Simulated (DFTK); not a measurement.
Fe under changes of volume

One of the cells (12.019 Å³/atom); the others are scaled copies at fixed shape and fractional positions:

```xyz
1
Lattice="-1.4430 1.4430 1.4430 1.4430 -1.4430 1.4430 1.4430 1.4430 -1.4430" Properties=species:S:1:pos:R:3 pbc="T T T"
Fe    0.0000    0.0000    0.0000
```

* Program: DFTK 0.8.2
* Functional: PBEsol
* Potentials or basis: dojo.nc.sr.pbesol.v0_4_1.standard.upf (PBEsol)
* Cutoff: 1225 eV
* k mesh: 13 × 13 × 13
* Occupations: fermi-dirac, width 0.05 eV
* Spin: collinear spin, ferromagnetic start
* Starting moments: [3.0] μB

```csv
volume (Å³/atom),energy over the lowest point (meV/atom),pressure (GPa),moment (μB per cell)
11.298,0.00,-8.4,2.18
11.538,14.98,-11.4,2.24
11.778,33.56,-13.7,2.31
12.019,?,?,?
12.259,79.68,-16.3,2.49
12.499,103.98,-17.2,2.57
12.740,130.35,-18.8,2.61
```

Q: What does the run at 12.019 Å³/atom give?

A: Energy over the lowest point 55.62 meV/atom; pressure -15.6 GPa; moment 2.38 μB per cell.

Worked out: A Birch-Murnaghan fit of order 3 (a polynomial in V^(-2/3)) to the other rows has no minimum within the range. It gives 55.55 meV/atom at 12.019 Å³/atom, against the run's 55.62, and -dE/dV = -15.3 GPa, against -15.6. A parabola through the other rows of the moment, of slope 0.317 μB per Å³/atom there, gives 2.40 μB, against the run's 2.38.

Energies are extrapolated to zero smearing.

Caveats: the minimum lies near or beyond the end of the volumes run.

Timing: 7 timed runs behind this (PBEsol single point) took 50 to 54 s of wall time each (median 53 s), on one thread of Intel Xeon 6975P-C (Granite Rapids). Launch command: `julia --threads=1 run.jl`. The hosts were shared, so the times are rough.
